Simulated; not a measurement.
(001) slab cut from the bulk of Cu2As, P4/nmm (No. 129); the slab's formula is Cu3As:

```yaml
crystal:
  lattice:
    - [3.74576, 0.00000, 0.00000]
    - [0.00000, 3.74576, 0.00000]
    - [0.00000, 0.00000, 20.84883]
  atoms:
    - { symbol: Cu, position: [0.00000, 0.00000, 0.35973] }
    - { symbol: Cu, position: [0.50000, 0.50000, 0.35973] }
    - { symbol: As, position: [0.50000, 0.00000, 0.44128] }
    - { symbol: Cu, position: [0.00000, 0.50000, 0.44333] }
    - { symbol: Cu, position: [0.50000, 0.00000, 0.55667] }
    - { symbol: As, position: [0.00000, 0.50000, 0.55872] }
    - { symbol: Cu, position: [0.00000, 0.00000, 0.64027] }
    - { symbol: Cu, position: [0.50000, 0.50000, 0.64027] }
```

Level of theory: DFT PBEsol, scalar-relativistic, plane waves, PAW. Settings: cutoff 420 eV, Γ-centred mesh 9×9×1 on the computed 8-atom cell, Gaussian smearing of 0.10 eV; no spin polarisation. A dipole correction removes the field between periodic images along c.

Q: What forces act on the atoms?

A:
```
atom Fx (eV/Å) Fy (eV/Å) Fz (eV/Å)
 Cu1      0.000      0.000      0.413
 Cu2      0.000      0.000      0.413
 As3      0.000      0.000     -0.681
 Cu4      0.000      0.000     -0.326
 Cu5      0.000      0.000      0.326
 As6      0.000      0.000      0.681
 Cu7      0.000      0.000     -0.413
 Cu8      0.000      0.000     -0.413
```

Cost: 1 run of about 0.57 core-minutes, on Intel Xeon Platinum 8488C (Sapphire Rapids) (shared hosts).